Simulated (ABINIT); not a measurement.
CrB2: single point with PBE

CrB2:

```
Cr B
1.0
     2.97000    0.00000    0.00000
    -1.48500    2.57210    0.00000
     0.00000    0.00000    6.14000
Cr B
2 4
Direct
  0.00000 0.00000 0.00000
  0.00000 0.00000 0.50000
  0.66667 0.33333 0.25000
  0.66667 0.33333 0.75000
  0.33333 0.66667 0.25000
  0.33333 0.66667 0.75000
```

The cell isn't the ideal one: cell doubled along its third vector.

* Program: ABINIT 10.8.3 (patched build)
* Task: single point
* Functional: PBE
* Potentials or basis: JTH PAW PBE v2.0
* Cutoff: 626 eV
* k mesh: 8 × 8 × 4
* Occupations: fermi-dirac, width 0.05 eV
* Spin: collinear spin, ferrimagnetic start
* Starting moments: [3.0, -1.5, 0.0, 0.0, 0.0, 0.0] μB

The pressure is -3.3 GPa and the band gap on the k mesh is none (metal or under the smearing width). The net moment is 0.00 μB per cell. The site moments are Cr +1.34, -1.34; B +0.00 μB.

Stress tensor (GPa, compression positive):
```
  1.76   0.00   0.00
  0.00   1.76   0.00
  0.00   0.00 -13.40
```

Levels at points of the mesh, in eV from the Fermi level:
Spin up:
```tsv
k point	band 16	band 17	band 18	band 19	band 20	band 21	band 22	band 23	band 24	band 25
(0.00, 0.00, 0.00)	-1.81	-1.81	-1.11	-1.11	-0.89	-0.89	0.07	0.07	0.28	2.53
(0.50, 0.00, 0.00)	-4.00	-3.88	-3.31	-0.47	-0.01	0.13	1.40	1.65	2.57	2.93
(0.00, 0.00, 0.50)	-2.62	-1.46	-1.44	-1.44	-0.59	-0.59	-0.01	0.97	0.97	1.71
(0.50, 0.00, 0.50)	-4.01	-3.99	-3.22	-0.31	-0.01	0.80	1.22	1.40	1.60	2.94
```
Spin down:
| k point | band 17 | band 18 | band 19 | band 20 | band 21 | band 22 | band 23 | band 24 |
| --- | --- | --- | --- | --- | --- | --- | --- | --- |
| (0.00, 0.00, 0.00) | -1.81 | -1.11 | -1.11 | -0.89 | -0.89 | 0.07 | 0.07 | 0.28 |
| (0.50, 0.00, 0.00) | -3.88 | -3.31 | -0.47 | -0.01 | 0.13 | 1.40 | 1.65 | 2.57 |
| (0.00, 0.00, 0.50) | -1.46 | -1.44 | -1.44 | -0.59 | -0.59 | -0.01 | 0.97 | 0.97 |
| (0.50, 0.00, 0.50) | -3.99 | -3.22 | -0.31 | -0.01 | 0.80 | 1.22 | 1.40 | 1.60 |

It took 4.9 min on 1 thread of Intel(R) Xeon(R) Platinum 8488C (Sapphire Rapids), on a shared host, peak memory 0.22 GiB.

Caveat: small starting moments can end in a higher magnetic state in this program; the atomic spheres overlap.
